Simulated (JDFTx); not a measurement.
Crystal: SnS.

```
Sn S
1.0
     2.07400   -5.74000    0.00000
     2.07400    5.74000    0.00000
     0.00000    0.00000    4.17700
Sn S
2 2
Cartesian
  2.0740 4.3624 3.1327
  2.0740 -4.3624 1.0442
  2.0740 1.7335 3.1327
  2.0740 -1.7335 1.0442
```

Measurements of this composition are mostly on another form, of space group No. 62.

- Program: JDFTx 1.7.0 (patched build)
- Task: relaxation of cell and atoms
- Functional: PBE
- Dispersion: D2
- Potentials or basis: PseudoDojo-SR-PBE-0.5-standard
- Cutoff: 980 eV
- Density cutoff: 7837 eV
- k mesh: 3 × 3 × 3
- Occupations: fermi-dirac, width 0.05 eV
- Spin: no spin polarisation

At the start: pressure -3.3 GPa; volume 24.86 Å³/atom.

**Question.** Where does the relaxation end?

**Answer.** Over 10 steps the energy falls by 53.2 meV/atom and the volume is 23.74 Å³/atom (-4.5 %); space group Cmcm (No. 63, to 0.05 Å).

The path:
| step | energy change (eV) | largest force (eV/Å) | pressure (GPa) | volume (Å³) |
| --- | --- | --- | --- | --- |
| 1 | 0.0000 | 0.7318 | -3.26 | 99.45 |
| 2 | -0.0504 | 0.5517 | -2.54 | 98.59 |
| 3 | -0.1551 | 0.2560 | -1.05 | 96.44 |
| 4 | -0.2007 | 0.1946 | -0.49 | 95.38 |
| 5 | -0.2111 | 0.0525 | -0.48 | 95.67 |
| 6 | -0.2125 | 0.0473 | 0.21 | 94.77 |
| 7 | -0.2128 | 0.0128 | 0.13 | 94.77 |
| 8 | -0.2129 | 0.0013 | 0.06 | 94.84 |
| 9 | -0.2129 | 0.0014 | 0.03 | 94.88 |
| 10 | -0.2129 | 0.0019 | -0.01 | 94.94 |

Final structure:
```cif
data_structure
_symmetry_space_group_name_H-M 'P 1'
_symmetry_Int_Tables_number 1
_cell_length_a 6.1269
_cell_length_b 6.1269
_cell_length_c 4.0912
_cell_angle_alpha 90.000
_cell_angle_beta 90.000
_cell_angle_gamma 141.817
_cell_volume 94.94
loop_
_atom_site_label
_atom_site_type_symbol
_atom_site_fract_x
_atom_site_fract_y
_atom_site_fract_z
_atom_site_occupancy
Sn1 Sn 0.13308 0.86692 0.75000 1
Sn2 Sn 0.86692 0.13308 0.25000 1
S1 S 0.36124 0.63876 0.75000 1
S2 S 0.63876 0.36124 0.25000 1
```

Caveat: the k mesh is coarse (spacing up to 0.54 Å⁻¹), so the values aren't converged.

Time and hardware: the PBE+D2 cell relaxation behind this (4 atoms in its input) took 11 min (wall time) on one thread of Arm Neoverse V1. Launch command: `jdftx -c 1 -i SnS.in -o SnS.out`. The host was shared with other jobs, which can slow a run.
